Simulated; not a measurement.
# How far is PAW off for LuN?

```
Lu N
1.0
     0.00000    2.38300    2.38300
     2.38300    0.00000    2.38300
     2.38300    2.38300    0.00000
Lu N
1 1
Cartesian
  0.0000 0.0000 0.0000
  2.3830 2.3830 2.3830
```

Atom numbers follow the list: Lu1, N2.

The geometry is COD entry 9008670, unchecked; take it as a test cell.

Spin–orbit coupling is left out, though it moves levels of the heavy atoms by tenths of an eV or more.

Levels of theory: DFT, r2SCAN, PAW with the program's default frozen-core files, scalar-relativistic; DFT, r2SCAN, all-electron LAPW, scalar-relativistic.

For PAW: a Γ-centred 11×11×11 k mesh, Fermi–Dirac smearing of 0.01 eV, cutoff 500 eV, no spin polarisation; the PAW files were made with PBE, and the program remakes their frozen cores for this functional. LAPW targets a basis error of 0.25 meV/atom. The runs share mesh, smearing and spin set-up. Plane-wave (PAW) pressures include the program's estimate of the Pulay term.

Stress and pressure are positive in compression.

Levels count from the top of the valence band.

PAW results:

| quantity | PAW |
| --- | --- |
| pressure (GPa) | -3.30 |
| band gap (eV) | 0.269 |
| highest filled level at L (eV) | -2.848 |
| lowest empty level at L (eV) | 6.445 |
| highest filled level at X (eV) | -0.696 |
| lowest empty level at X (eV) | 0.269 |
| highest filled level at K (eV) | -1.688 |
| lowest empty level at K (eV) | 2.819 |

(1) What does LAPW (all electrons) give for the same quantities?

## Answers

(1) 
```csv
quantity,LAPW
pressure (GPa),-3.32
band gap (eV),0.273
highest filled level at L (eV),-2.842
lowest empty level at L (eV),6.453
highest filled level at X (eV),-0.696
lowest empty level at X (eV),0.273
highest filled level at K (eV),-1.688
lowest empty level at K (eV),2.823
```

Cost: of two timed runs behind this (inputs of 2 atoms), the shorter needed 8.1 s of wall time and the longer 22 s, on one thread (processor not recorded). The program was a development build.
